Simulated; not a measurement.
Task: a convergence test of the plane-wave cutoff of ZrN, space group P-3m1, with the program, Python API. Give the script and its output. Settings (first run): LDA, PAW, cutoff 250 eV, 9×9×5 k-points, cold smearing of 0.05 eV. The script varies cutoff (eV): 250, 300, 350, 400.

`POSCAR_zrn`
```text
ZrN
1.0
   3.20902150    0.00000000    0.00000000
  -1.60451075    2.77909414    0.00000000
   0.00000000    0.00000000    5.51691900
Zr N
2 2
Direct
   0.66666667    0.33333333    0.74527000
   0.33333333    0.66666667    0.25473000
   0.00000000    0.00000000    0.00000000
   0.00000000    0.00000000    0.50000000
```

`ecut_zrn.py`:
```python
"""Convergence of ZrN with the plane-wave cutoff."""

import csv

import dft as az
from ase.io import read


def main() -> None:
    atoms = read("POSCAR_zrn", format="vasp")
    system = az.Crystal.from_ase(atoms)

    setup = (
        system.calculation()
        .functional("lda")
        .kpoints(spacing=0.26)
        .occupations("cold", width=0.05)
    )

    rows = []
    for value in [250, 300, 350, 400]:
        summary = setup.basis(value).run(threads=1, pin="off").report
        rows.append((value, summary["free_energy_ev"] / len(summary["lattice"]["sites"]), summary["n_iterations"], summary["n_pw"]))

    with open("ecut.csv", "w", newline="") as handle:
        writer = csv.writer(handle)
        writer.writerow(["cutoff (eV)", "F/atom (eV)", "iterations", "plane waves"])
        writer.writerows([round(v, 5) if isinstance(v, float) else v for v in row] for row in rows)

    # differences from the last row
    for row in rows[:-1]:
        shift = 1000 * (row[1] - rows[-1][1])
        print(f"{row[0]}: {shift:+.2f} meV/atom" + ("  (within 2 meV)" if abs(shift) < 2 else ""))


if __name__ == "__main__":
    main()
```

```console
$ python ecut_zrn.py
DeckWarning: basis.ecutwfc = 250 eV is below the records' recommended 420 eV, and the density's cutoff is lower with it unless basis.ecutrho_ratio is high enough to keep the records' density cutoff: compare with a run at a higher cutoff
DeckWarning: basis.ecutwfc = 300 eV is below the records' recommended 420 eV, and the density's cutoff is lower with it unless basis.ecutrho_ratio is high enough to keep the records' density cutoff: compare with a run at a higher cutoff
DeckWarning: basis.ecutwfc = 350 eV is below the records' recommended 420 eV, and the density's cutoff is lower with it unless basis.ecutrho_ratio is high enough to keep the records' density cutoff: compare with a run at a higher cutoff
DeckWarning: basis.ecutwfc = 400 eV is below the records' recommended 420 eV, and the density's cutoff is lower with it unless basis.ecutrho_ratio is high enough to keep the records' density cutoff: compare with a run at a higher cutoff
250: +704.50 meV/atom
300: +163.28 meV/atom
350: +29.76 meV/atom
```
(Warnings from the package without file and line.)

File `ecut.csv` afterwards:
```csv
cutoff (eV),F/atom (eV),iterations,plane waves
250,-2226.8745,8,405
300,-2227.41572,8,585
350,-2227.54924,8,713
400,-2227.579,8,893
```

Caveats:
- Spin is left out of this run.
- The mesh is modest for a metal, so energies can be off by several to tens of meV an atom and pressures by half a GPa or more; differences at equal mesh fare better.
- The structure comes from a database of computed cells and needn't be a stable or known phase.
- Shifts are counted from the last row, which is itself no proven limit.
- Finished in 7.2 s on 1 thread of Arm Neoverse V2, with other jobs on the host, peak memory 0.45 GiB.
